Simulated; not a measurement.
# TiCd: compression at zero temperature

One table from this session's results is given with a row withheld; the runs are named, their logs left out.

Method: DFT PBEsol, scalar-relativistic, plane waves, PAW.

1 further run of the same task is left out (set aside as unsound or not needed).

### The starting structure

It takes space group P4/nmm (No. 129, tetragonal). The conventional cell has a = 2.857 Å, b = 2.857 Å, c = 8.908 Å, α = 90.00°, β = 90.00°, γ = 90.00°. Around Ti (site symmetry 4mm) lie 8 Ti at 2.81 to 2.86 Å and 4 Cd at 3.05 Å. Cd (site symmetry 4mm) is surrounded by 8 Cd at 2.86 to 3.12 Å and 4 Ti at 3.05 Å.

Structure file:

```xyz
4
Lattice="2.8573 0.0000 0.0000 0.0000 2.8573 0.0000 0.0000 0.0000 8.9084" Properties=species:S:1:pos:R:3 pbc="T T T"
Ti    0.0000    1.4287    5.4313
Ti    1.4287    0.0000    3.4771
Cd    0.0000    1.4287    1.1887
Cd    1.4287    0.0000    7.7198
```

This cell was relaxed beforehand with the same method: volume 18.18 Å³/atom, gap on the mesh none (metal).

Set-up of the first run:

Input file input.yaml:

```yaml
crystal:
  lattice:
    - [2.866821652, 0.0, 0.0]
    - [0.0, 2.866821652, 0.0]
    - [0.0, 0.0, 8.9379922285]
  atoms:
    - { symbol: Ti, position: [0.0, 0.5, 0.6096858284] }
    - { symbol: Ti, position: [0.5, 0.0, 0.3903141716] }
    - { symbol: Cd, position: [0.0, 0.5, 0.133431709] }
    - { symbol: Cd, position: [0.5, 0.0, 0.866568291] }
basis:
  ecutwfc: 420
kpoints:
  mp_grid: { grid: [14, 14, 6] }
hamiltonian:
  xc: pbesol
scf:
  occupations: { method: gaussian, width: 0.1 }
output:
  forces: true
  stress: true
  eigenvalues: true
relax:
  adjacent_minimum: "off"
  f_tol: 0.008
  max_steps: 50
  cell: { stress_tol: 0.08, p_target: -1.0 }
```

On the command line:

```
> dft run input.yaml --threads 1 --pin off --max-ram 2560MiB --backend cpu --events-out ev --progress --plain --runs-dir out
```

Steps of the session up to this table: -1 GPa; Target pressure 1 GPa; Target pressure 4 GPa; Target pressure 12 GPa; Relaxing at 25 GPa; 50 GPa; Target pressure 90 GPa.

One of the session's tables, all rows but one given; the rest of the session is left out.

Lengths are those of the vectors of the cell that was run:

| P (GPa) | V (Å³/atom) | a (Å) | b (Å) | c (Å) | ΔH (eV/atom) |
| --- | --- | --- | --- | --- | --- |
| -1 | 18.38 | 2.867 | 2.867 | 8.947 | -0.114 |
| 0 | 18.18 | 2.857 | 2.857 | 8.908 | 0.000 |
| 1 | 18.00 | 2.848 | 2.848 | 8.876 | 0.113 |
| 4 | 17.50 | 2.824 | 2.824 | 8.780 | 0.445 |
| 12 | 16.47 | 2.770 | 2.770 | 8.588 | 1.292 |
| 25 | 15.30 | 2.707 | 2.707 | 8.354 | 2.576 |
| 50 | ? | ? | ? | ? | ? |
| 90 | 12.38 | 2.520 | 2.520 | 7.797 | 8.097 |

**Question.** Estimate the row for P (GPa) = 50.

Worked estimate for «V (Å³/atom)». A straight line through the neighbours (25, 15.30) and (90, 12.38) gives 15.30 + (12.38 − 15.30) × (50 − 25) / (90 − 25) = 14.18; a parabola fitted to 3 rows on both sides gives 13.60.

**Answer.** V (Å³/atom): 13.83; a (Å): 2.617; b (Å): 2.617; c (Å): 8.081; ΔH (eV/atom): 4.840. In «V (Å³/atom)» the line misses by +0.35 and the parabola by -0.23.

ΔH is E + PV over the energy at zero pressure; a, b and c are the vectors of the computed cell. 

Caveats from the session: Other structures may take over in this range; these runs cannot find them.

Run times: 8 timed runs behind this (inputs of 4 atoms) took 81 s to 2.5 min of wall time each (median 1.9 min), on one thread of Arm Neoverse V1. Among them: PBEsol cell relaxation, 2.2 min. The hosts were shared, and the program was a development build.
